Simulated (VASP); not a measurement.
Write the native input for VASP 6.6.1 that does the following.

```yaml
Task: single point
Functional: PBE
Potentials_or_basis: VASP PAW PBE potentials, release 64 (Y_sv, N)
Cutoff: 520 eV
k_mesh: 10 × 10 × 10
Occupations: gaussian, width 0.02 eV
Spin: no spin polarisation
Dipole_correction: no
Further_INCAR_settings: ALGO = Fast; EDIFF = 1e-06; NBANDS = 15
```

The structure of YN lies in POSCAR:

```
YN
1.0
    0.0000000000      2.6479930000      2.6479930000
    2.6479930000      0.0000000000      2.6479930000
    2.6479930000      2.6479930000      0.0000000000
Y N
1 1
Direct
    0.0000000000      0.0000000000      0.0000000000
    0.7888067491      0.7098563893      0.7573867265
```

The cell comes from a database or a generator and needn't be the stable form of this composition.

The cell isn't the ideal one: one atom moved.

The input as run:

INCAR

```
SYSTEM = YN
ALGO = Fast
EDIFF = 1E-6
ENCUT = 520
GGA = PE
ISIF = 2
ISMEAR = 0
LASPH = .TRUE.
LCHARG = .TRUE.
LELF = .TRUE.
LREAL = .FALSE.
LVHAR = .TRUE.
LWAVE = .FALSE.
NBANDS = 15
NELM = 80
PREC = Accurate
SIGMA = 0.02
```

KPOINTS

```
k-points
0
G
  10 10 10
  0 0 0
```

Potentials or basis: VASP PAW PBE potentials, release 64 (Y_sv, N).

Command:

```sh
$ cat potpaw_PBE.64/Y_sv/POTCAR potpaw_PBE.64/N/POTCAR > POTCAR
$ mpirun -np 1 vasp_std > vasp.out
```

Results of the run:

* Pressure: -0.1 GPa
* Largest force: 1.238 eV/Å
* Band gap on the k mesh: 1.97 eV, indirect (least direct gap 2.21 eV)

Caveat: forces of over 1 eV/Å show positions far from the minimum, so gaps and moduli don't describe the material at rest.

Wall time 6.6 min on 1 thread of Intel(R) Xeon(R) Platinum 8488C (Sapphire Rapids), with other jobs on the host, peak memory 0.42 GiB.
